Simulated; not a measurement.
**BaCeO3 — 17O NMR of the central transition**

Cell: a structure deposited in the COD, whose atoms a relaxation with PBE at fixed cell left in place.

```cif
data_structure
_symmetry_space_group_name_H-M 'P 1'
_symmetry_Int_Tables_number 1
_cell_length_a 4.3770
_cell_length_b 4.3770
_cell_length_c 4.3770
_cell_angle_alpha 90.000
_cell_angle_beta 90.000
_cell_angle_gamma 90.000
_cell_volume 83.86
loop_
_atom_site_label
_atom_site_type_symbol
_atom_site_fract_x
_atom_site_fract_y
_atom_site_fract_z
_atom_site_occupancy
Ba1 Ba 0.00000 0.00000 0.00000 1
Ce2 Ce 0.50000 0.50000 0.50000 1
O3 O 0.50000 0.50000 0.00000 1
O4 O 0.00000 0.50000 0.50000 1
O5 O 0.50000 0.00000 0.50000 1
```

Sites (sets of like atoms) are named by element and the number of their first atom in this list.

The numbers come from a DFT calculation (PBE, plane waves and PAW, scalar-relativistic, 420 eV cutoff, Γ-centred 4×4×4 k-points, Fermi–Dirac smearing 0.02 eV).

17O has I = 5/2 and Q = -25.58 mb (Pyykkö 2018); at 9.4 T its Larmor frequency is ν₀ = 54.3 MHz. Only the quadrupole interaction is simulated: positions count from each site's isotropic chemical shift, and J coupling is left out, as are shift anisotropy and dipolar coupling, which fast spinning averages.

Q: Simulate the second-order pattern (fast magic-angle spinning, Gaussian broadening 0.02 kHz) of site O (2 Ce at 2.19 Å, angle 180°; also 4 Ba at 3.10 Å).

A: The calculation gives C_Q = 1.50 MHz and η = 0.00, so ν_Q = 0.224 MHz and the centre of gravity lies at -4.55 ppm (-0.247 kHz).

(offset (kHz), height): (-0.6394, 0), (-0.6141, 4), (-0.5889, 6), (-0.5637, 6), (-0.5385, 6), (-0.5132, 6), (-0.4880, 7), (-0.4628, 7), (-0.4375, 7), (-0.4123, 10), (-0.3871, 77), (-0.3619, 74), (-0.3366, 53), (-0.3114, 47), (-0.2862, 44), (-0.2610, 43), (-0.2357, 43), (-0.2105, 44), (-0.1853, 47), (-0.1600, 53), (-0.1348, 64), (-0.1096, 100), (-0.0844, 83), (-0.0591, 1)

An axis of threefold or higher order runs through O, so V_zz lies along it and η is zero.

At this cell the PBE pressure is 8 GPa, so with PBE the cell would grow if it were relaxed. This high-symmetry form of BaCeO3 is unstable when cold, to tilts of the octahedra. The symmetry of the cell holds that distortion back, wholly or in part, and it would change the field gradients, the more the larger the distortion. Without spin–orbit coupling the gradients at and beside Ce can be off by some per cent, at some sites by more.

Run time: a run of the calculation behind this (5 atoms in its input) took 4.8 s of wall time on one thread of Arm Neoverse V2. Launch command: `dft run input.yaml --threads 1 --pin off --max-ram 2560MiB --backend cpu --events-out ev --progress --plain --runs-dir out`. The host was shared, so the time is rough. The program was a development build.
